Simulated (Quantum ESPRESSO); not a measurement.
# LiMnO2 (R-3m) in Quantum ESPRESSO: tuning k pools

Aim: find the choice of k pools that runs LiMnO2 fastest, at PBE. This setting moves, with any that are tied to it; all else stays.

All numbers are computed with Quantum ESPRESSO 7.5; they aren't measurements. Logs are shortened: lines on timing, memory, paths and dates and some standing lists are left out, and cuts for length are marked.

### Step 1. Starting point

Symmetry: R-3m, No. 166, trigonal system. The conventional cell has a = 3.022 Å, b = 3.022 Å, c = 14.650 Å, α = 90.00°, β = 90.00°, γ = 120.00°. Around Mn (site symmetry -3m) lie 6 O at 2.07 Å. Around O (site symmetry 3m) lie 3 Mn at 2.07 Å and 3 Li at 2.20 Å. Li (site symmetry -3m) has 6 O at 2.20 Å as nearest neighbours.

The cell comes from a database or a generator and needn't be the stable form of this composition.

### Step 2. With k pools 1

Contents of pw.in:

```
&CONTROL
  calculation = 'scf'
  prefix = 'pwscf'
  outdir = './tmp'
  pseudo_dir = './pseudo'
  tprnfor = .true.
  tstress = .true.
  disk_io = 'nowf'
/
&SYSTEM
  ibrav = 0
  nat = 4
  ntyp = 3
  ecutwfc = 45
  ecutrho = 360
  nbnd = 25
  occupations = 'smearing'
  smearing = 'gaussian'
  degauss = 0.00367493
  nspin = 2
  starting_magnetization(1) = 0.2667
  starting_magnetization(2) = 0
  starting_magnetization(3) = 0
/
&ELECTRONS
  conv_thr = 8d-10
  electron_maxstep = 80
  mixing_beta = 0.3
/
ATOMIC_SPECIES
Mn    54.9380 mn_pbe_v1.5.uspp.F.UPF
O     15.9990 o_pbe_v1.2.uspp.F.UPF
Li     6.9400 li_pbe_v1.4.uspp.F.UPF
CELL_PARAMETERS angstrom
   1.5111172702    0.8724439627    4.8833847127
  -1.5111172702    0.8724439627    4.8833847127
   0.0000000000   -1.7448879254    4.8833847127
ATOMIC_POSITIONS crystal
Mn     0.0000000000    0.0000000000    0.0000000000
O      0.7424200000    0.7424200000    0.7424200000
O      0.2575800000    0.2575800000    0.2575800000
Li     0.5000000000    0.5000000000    0.5000000000
K_POINTS automatic
10 10 10 0 0 0
```

Potentials or basis: GBRV 1.5 PBE.

Started as:

```console
$ OMP_NUM_THREADS=1 mpirun -n 16 pw.x -nk 1 -in pw.in > pw.out
```

pw.out:

```text
This program is part of the open-source Quantum ESPRESSO suite
     for quantum simulation of materials; please cite
         "P. Giannozzi et al., J. Phys.:Condens. Matter 21 395502 (2009);
         "P. Giannozzi et al., J. Phys.:Condens. Matter 29 465901 (2017);
         "P. Giannozzi et al., J. Chem. Phys. 152 154105 (2020);
     in publications or presentations arising from this work. More details at

     Message from routine setup:
     using ibrav=0 with symmetry is DISCOURAGED, use correct ibrav instead

     Subspace diagonalization in iterative solution of the eigenvalue problem:
     a serial algorithm will be used

     --------------------
     sticks:   dense  smooth     PW     G-vecs:    dense   smooth      PW
     Min          96      47     16                 1881      661     132
     Max          97      48     17                 1883      663     134
     Sum        1545     765    265                30109    10593    2135

     Using Slab Decomposition

     bravais-lattice index     =            0
     lattice parameter (alat)  =       9.7997  a.u.
     unit-cell volume          =     260.6781 (a.u.)^3
     number of atoms/cell      =            4
     number of atomic types    =            3
     number of electrons       =        30.00
     number of Kohn-Sham states=           25
     kinetic-energy cutoff     =      45.0000  Ry
     charge density cutoff     =     360.0000  Ry
     scf convergence threshold =      8.0E-10
     mixing beta               =       0.3000
     number of iterations used =            8  plain     mixing
     Exchange-correlation=  SLA  PW   PBX  PBC
                           (   1   4   3   4   0   0   0)

     celldm(1)=   9.799661  celldm(2)=   0.000000  celldm(3)=   0.000000
     celldm(4)=   0.000000  celldm(5)=   0.000000  celldm(6)=   0.000000

     crystal axes: (cart. coord. in units of alat)
               a(1) = (   0.291398   0.168238   0.941692 )
               a(2) = (  -0.291398   0.168238   0.941692 )
               a(3) = (   0.000000  -0.336477   0.941692 )

     reciprocal axes: (cart. coord. in units 2 pi/alat)
               b(1) = (  1.715869  0.990657  0.353973 )
               b(2) = ( -1.715869  0.990657  0.353973 )
               b(3) = (  0.000000 -1.981314  0.353973 )

     PseudoPot. # 1 for Mn read from file:
     mn_pbe_v1.5.uspp.F.UPF
     Pseudo is Ultrasoft + core correction, Zval = 15.0
     Generated by new atomic code, or converted to UPF format
     Using radial grid of  859 points,  6 beta functions with:
                l(1) =   0
                l(2) =   0
                l(3) =   1
                l(4) =   1
                l(5) =   2
                l(6) =   2
     Q(r) pseudized with  8 coefficients,  rinner =    0.950   0.950   0.950
                                                       0.950   0.950

     PseudoPot. # 2 for O  read from file:
     o_pbe_v1.2.uspp.F.UPF
     Pseudo is Ultrasoft + core correction, Zval =  6.0
     Generated by new atomic code, or converted to UPF format
     Using radial grid of  737 points,  5 beta functions with:
                l(1) =   0
                l(2) =   0
                l(3) =   1
                l(4) =   1
                l(5) =   2
     Q(r) pseudized with  8 coefficients,  rinner =    0.900   0.900   0.900
                                                       0.900   0.900

     PseudoPot. # 3 for Li read from file:
     li_pbe_v1.4.uspp.F.UPF
     Pseudo is Ultrasoft, Zval =  3.0
     Generated by new atomic code, or converted to UPF format
     Using radial grid of  751 points,  5 beta functions with:
                l(1) =   0
                l(2) =   0
                l(3) =   0
                l(4) =   1
                l(5) =   1
     Q(r) pseudized with 10 coefficients,  rinner =    1.150   1.150   1.150

     atomic species   valence    mass     pseudopotential
     Mn               15.00    54.93800     Mn( 1.00)
     O                 6.00    15.99900     O ( 1.00)
     Li                3.00     6.94000     Li( 1.00)

     Starting magnetic structure
     atomic species   magnetization
     Mn              0.267
     O               0.000
     Li              0.000

     12 Sym. Ops., with inversion, found

   Cartesian axes

     site n.     atom                  positions (alat units)
         1        Mn     tau(   1) = (   0.0000000   0.0000000   0.0000000  )
         2        O      tau(   2) = (  -0.0000000  -0.0000000   2.0973922  )
         3        O      tau(   3) = (   0.0000000  -0.0000000   0.7276828  )
         4        Li     tau(   4) = (   0.0000000   0.0000000   1.4125375  )

     number of k points=   116  Gaussian smearing, width (Ry)=  0.0037

     Number of k-points >= 100: set verbosity='high' to print them.

     Dense  grid:    30109 G-vectors     FFT dimensions: (  60,  60,  60)

     Smooth grid:    10593 G-vectors     FFT dimensions: (  45,  45,  45)

     Check: negative core charge=   -0.000011
     Generating pointlists ...
     new r_m :   0.1645 (alat units)  1.6120 (a.u.) for type    1
     new r_m :   0.1645 (alat units)  1.6120 (a.u.) for type    2
     new r_m :   0.1746 (alat units)  1.7111 (a.u.) for type    3

     Initial potential from superposition of free atoms

     starting charge      29.0492, renormalised to      30.0000
     Starting wfcs are   26 randomized atomic wfcs

     Self-consistent Calculation

     iteration #  1     ecut=    45.00 Ry     beta= 0.30
     Davidson diagonalization with overlap
     ethr =  1.00E-02,  avg # of iterations =  3.9

     total energy              =    -289.41291179 Ry
     estimated scf accuracy    <       3.74558934 Ry

     total magnetization       =     3.07 Bohr mag/cell
     absolute magnetization    =     3.07 Bohr mag/cell

     iteration #  2     ecut=    45.00 Ry     beta= 0.30
     Davidson diagonalization with overlap
     ethr =  1.00E-02,  avg # of iterations =  2.0

     total energy              =    -289.83032494 Ry
     estimated scf accuracy    <       3.79397064 Ry

     total magnetization       =     2.03 Bohr mag/cell
     absolute magnetization    =     2.17 Bohr mag/cell

     iteration #  3     ecut=    45.00 Ry     beta= 0.30
     Davidson diagonalization with overlap
     ethr =  1.00E-02,  avg # of iterations =  1.0

     total energy              =    -290.49739210 Ry
     estimated scf accuracy    <       0.28779980 Ry

     total magnetization       =     3.97 Bohr mag/cell
     absolute magnetization    =     3.97 Bohr mag/cell
[... 92 lines left out ...]
     total magnetization       =     4.00 Bohr mag/cell
     absolute magnetization    =     4.01 Bohr mag/cell

     iteration # 12     ecut=    45.00 Ry     beta= 0.30
     Davidson diagonalization with overlap
     ethr =  1.47E-10,  avg # of iterations =  1.7

     negative rho (up, down):  0.000E+00 8.857E-05

     total energy              =    -290.50870246 Ry
     estimated scf accuracy    <       0.00000004 Ry

     total magnetization       =     4.00 Bohr mag/cell
     absolute magnetization    =     4.01 Bohr mag/cell

     iteration # 13     ecut=    45.00 Ry     beta= 0.30
     Davidson diagonalization with overlap
     ethr =  1.45E-10,  avg # of iterations =  1.1

     negative rho (up, down):  0.000E+00 8.855E-05

     Magnetic moment per site  (integrated on atomic sphere of radius R)
     atom   1 (R=0.164)  charge= 12.1913  magn=  3.4089
     atom   2 (R=0.164)  charge=  5.6113  magn=  0.0600
     atom   3 (R=0.164)  charge=  5.6113  magn=  0.0600
     atom   4 (R=0.175)  charge=  2.1870  magn=  0.0072

     End of self-consistent calculation

     Number of k-points >= 100: set verbosity='high' to print the bands.

     the Fermi energy is     9.5476 ev

!    total energy              =    -290.50870249 Ry
     estimated scf accuracy    <          6.5E-10 Ry
     smearing contrib. (-TS)   =      -0.00016319 Ry
     internal energy E=F+TS    =    -290.50853930 Ry

     The total energy is F=E-TS. E is the sum of the following terms:
     one-electron contribution =    -169.92385675 Ry
     hartree contribution      =      97.29605892 Ry
     xc contribution           =     -44.70866175 Ry
     ewald contribution        =    -173.17207973 Ry

     total magnetization       =     4.00 Bohr mag/cell
     absolute magnetization    =     4.01 Bohr mag/cell

     convergence has been achieved in  13 iterations

     negative rho (up, down):  0.000E+00 8.855E-05

     Forces acting on atoms (cartesian axes, Ry/au):

     atom    1 type  1   force =    -0.00000000    0.00000000    0.00000000
     atom    2 type  2   force =    -0.00000000    0.00000000   -0.01476752
     atom    3 type  2   force =     0.00000000   -0.00000000    0.01476752
     atom    4 type  3   force =     0.00000000   -0.00000000    0.00000000

     Total force =     0.020884     Total SCF correction =     0.000002

     Computing stress (Cartesian axis) and pressure

     negative rho (up, down):  0.000E+00 8.855E-05
          total   stress  (Ry/bohr**3)                   (kbar)     P=      -56.14
  -0.00042493   0.00000000  -0.00000000          -62.51        0.00       -0.00
   0.00000000  -0.00042493  -0.00000000            0.00      -62.51       -0.00
   0.00000000  -0.00000000  -0.00029511            0.00       -0.00      -43.41

=------------------------------------------------------------------------------=
   JOB DONE.
=------------------------------------------------------------------------------=
```

Run time: 68 s. Hardware: 16 MPI ranks of Arm Neoverse N1, host not shared; peak memory 0.96 GiB.

Results:

| Property | Result |
| --- | --- |
| Free energy | -3952.5723 eV |
| Pressure | -5.6 GPa |
| Largest force | 0.380 eV/Å |
| Band gap on the k mesh | none (metal or under the smearing width) |
| Net moment | 4.00 μB per cell |
| Absolute moment | 4.01 μB per cell |
| Site moments | Mn +3.41; O +0.06; Li +0.01 μB |
| Valence electrons inside the program's atomic spheres | Mn 12.19; O 5.61; Li 2.19 |

### Step 3. With k pools 2

pw.in is that of step 2.

Potentials or basis: GBRV 1.5 PBE.

Started as:

```console
$ OMP_NUM_THREADS=1 mpirun -n 16 pw.x -nk 2 -in pw.in > pw.out
```

It took 59 s on 16 MPI ranks of Arm Neoverse N1, host not shared; peak memory 1.1 GiB.

It converged, with:

- Free energy: -3952.5723 eV
- Pressure: -5.6 GPa
- Largest force: 0.380 eV/Å
- Band gap on the k mesh: none (metal or under the smearing width)
- Net moment: 4.00 μB per cell
- Absolute moment: 4.01 μB per cell
- Site moments: Mn +3.41; O +0.06; Li +0.01 μB
- Valence electrons inside the program's atomic spheres: Mn 12.19; O 5.61; Li 2.19

### Step 4. With k pools 4

pw.in is that of step 3.

Started as:

```console
$ OMP_NUM_THREADS=1 mpirun -n 16 pw.x -nk 4 -in pw.in > pw.out
```

It took 56 s on 16 MPI ranks of Arm Neoverse N1, host not shared; peak memory 1.1 GiB.

It converged, with:

* Free energy: -3952.5723 eV
* Pressure: -5.6 GPa
* Largest force: 0.380 eV/Å
* Band gap on the k mesh: none (metal or under the smearing width)
* Net moment: 4.00 μB per cell
* Absolute moment: 4.01 μB per cell
* Site moments: Mn +3.41; O +0.06; Li +0.01 μB
* Valence electrons inside the program's atomic spheres: Mn 12.19; O 5.61; Li 2.19

### Step 5. With k pools 8

pw.in is that of step 4.

Started as:

```console
$ OMP_NUM_THREADS=1 mpirun -n 16 pw.x -nk 8 -in pw.in > pw.out
```

Run time: 55 s. Hardware: 16 MPI ranks of Arm Neoverse N1, host not shared; peak memory 1.6 GiB.

Results (log left out):

- Free energy: -3952.5723 eV
- Pressure: -5.6 GPa
- Largest force: 0.380 eV/Å
- Band gap on the k mesh: none (metal or under the smearing width)
- Net moment: 4.00 μB per cell
- Absolute moment: 4.01 μB per cell
- Site moments: Mn +3.41; O +0.06; Li +0.01 μB
- Valence electrons inside the program's atomic spheres: Mn 12.19; O 5.61; Li 2.19

### Step 6. With k pools 16

pw.in is that of step 5.

Potentials or basis: GBRV 1.5 PBE.

Started as:

```console
$ OMP_NUM_THREADS=1 mpirun -n 16 pw.x -nk 16 -in pw.in > pw.out
```

It took 58 s on 16 MPI ranks of Arm Neoverse N1, host not shared; peak memory 2.2 GiB.

Results (log left out):

```yaml
Free_energy: -3952.5723 eV
Pressure: -5.6 GPa
Largest_force: 0.380 eV/Å
Band_gap_on_the_k_mesh: none (metal or under the smearing width)
Net_moment: 4.00 μB per cell
Absolute_moment: 4.01 μB per cell
Site_moments: Mn +3.41; O +0.06; Li +0.01 μB
Valence_electrons_inside_the_program's_atomic_spheres: Mn 12.19; O 5.61; Li 2.19
```

### Step 7. The series at a glance

```
k pools  energy less the last converged row (meV/atom)  SCF cycles  wall time (s)
      1                                           0.00          13             68
      2                                           0.00          13             59
      4                                           0.00          13             56
      8                                           0.00          13             55
     16                                           0.00          13             58
```

Fastest here: 8 (55 s), level within noise with 2, 4, 16; slowest of those that converged: 1 (68 s). These are single runs, one after another on one machine, so differences under about a fifth mean little.

Caveats: a cell with one magnetic atom can't hold antiferromagnetic order, which such compounds often take; semilocal functionals often make such compounds metallic where correlation or magnetic order opens a gap, which also shifts bond lengths.
